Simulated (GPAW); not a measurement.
CuNiAu:

```xyz
3
Lattice="2.7458 0.0000 0.0000 -1.3729 2.3780 0.0000 0.0000 0.0000 6.3410" Properties=species:S:1:pos:R:3 pbc="T T T"
Au    0.0000    1.5853    6.3274
Cu    0.0000    0.0000    2.2252
Ni    1.3729    0.7927    4.1294
```

The cell comes from a database or a generator and needn't be the stable form of this composition.

Base run:

| Property | Result |
| --- | --- |
| Program | GPAW 26.7.0 |
| Functional | PBEsol |
| Potentials or basis | PAW data sets generated in the run's folder for this functional |
| Cutoff | 600 eV |
| Basis | pw |
| k mesh | 11 × 11 × 4 |
| Occupations | fermi-dirac, width 0.05 eV |
| Spin | collinear spin, ferromagnetic start |
| Starting moments | [0.0, 0.6, 1.0] μB |

Its results: pressure -4.8 GPa; net moment 0.00 μB per cell; largest force 0.009 eV/Å.

Problem. The run is repeated on the same cell with these changes: k mesh from 11 × 11 × 4 to 7 × 7 × 3. What comes out?

Solution. Pressure -4.3 GPa; net moment 0.45 μB per cell; site moments Au +0.00; Cu +0.00; Ni +0.47 μB; largest force 0.046 eV/Å.

Caveats: some runs use coarse meshes; with these Cu and Au data sets, volumes or pressures lay over 1.5 % or 2 GPa off other programs in two to four cells of ten; the stock nickel data set gives pressures a few GPa off other programs.

Wall times with 3 atoms in the input: PBEsol band structure, 2.3 min; PBEsol single point, 2.7 min. They ran on one thread of Arm Neoverse V2. The times give a sense of scale, and aren't a controlled comparison. The hosts were shared, so the times are rough.
